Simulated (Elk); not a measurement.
## HfB2: largest V_zz against volume scale

Results calculated with Elk 11.2.3 patched, not measured. All-electron APW+lo DFT of a crystal at fixed atoms, scaled to volume_scale times the given cell; pressure positive in compression, energy less spherical unpolarised free atoms, largest_vzz the field gradient of largest size among the nuclei.

The cell before it is scaled or strained (space group P6/mmm, No. 191):
```
cell vectors (Å)
   3.1400     0.0000     0.0000
  -1.5700     2.7193     0.0000
   0.0000     0.0000     3.4800
atoms (fractions of the cell vectors)
Hf  0.00000  0.00000  0.00000
B   0.33333  0.66667  0.50000
B   0.66667  0.33333  0.50000
```

Settings of every row: method all-electron APW+lo; functional PBE; relativity scalar; k mesh 11x11x8; filling fermi-dirac; smearing width 0.0816 eV; radius times cutoff 8; density cutoff 16 1/bohr; wave l max 10; potential l max 7; inner l max 3; radial mesh scale 2; empty states per atom 8; radial step 4; loop limit 120; point nuclei yes; added local orbitals none.

Atom:
```csv
element,start moment (sign of the seed field),sphere radius (Å)
Hf,0,1.2859
B,0,0.8255
B,0,0.8255
```

Limits: field gradient without spin-orbit coupling on heavy atoms; no gap: field gradients move with the k mesh; no spin-orbit coupling on heavy atoms.

```csv
row,volume scale,V (Å³/atom),largest V_zz (1e21 V/m^2)
1,0.94,9.31,?
2,0.96,9.509,9.211
3,0.98,9.707,9.09
4,0.99,9.806,9.031
5,1,9.905,8.972
6,1.01,10.004,8.913
7,1.02,10.103,8.855
8,1.04,10.301,8.742
9,1.06,10.499,8.63
```

Question: what largest V_zz should row 1 give?

Worked fit of largest V_zz. Take t = volume scale − 1. The shown rows have t = -0.04, -0.02, -0.01, 0, 0.01, 0.02, 0.04, 0.06. Least squares give largest V_zz = 8.9717 − 5.868 × t + 2.91 × t² 1e21 V/m^2; a straight line predicts inner rows, each left out in turn, worse (root mean square 0.0023 against 0.00046 1e21 V/m^2). The rows lie off it by 0.000, 0.000, 0.000, 0.000, 0.000, -0.001, 0.000, 0.000. The withheld row has t = -0.06, so the fit gives 8.9717 − 5.868 × (-0.06) + 2.91 × (-0.06)² = 9.334 1e21 V/m^2.

The calculation gave 9.334 1e21 V/m^2. The fit meets it to the printed digit. This row lies beyond the range of the fit.

Time and hardware: 9 timed runs behind this (inputs of 3 atoms) took 56 s to 2.1 min of wall time each (median 65 s), on one thread of Arm Neoverse V1 or Intel Xeon 6975P-C (Granite Rapids). Launch command: `OMP_NUM_THREADS=1 elk`. The hosts were shared, so the times are rough.
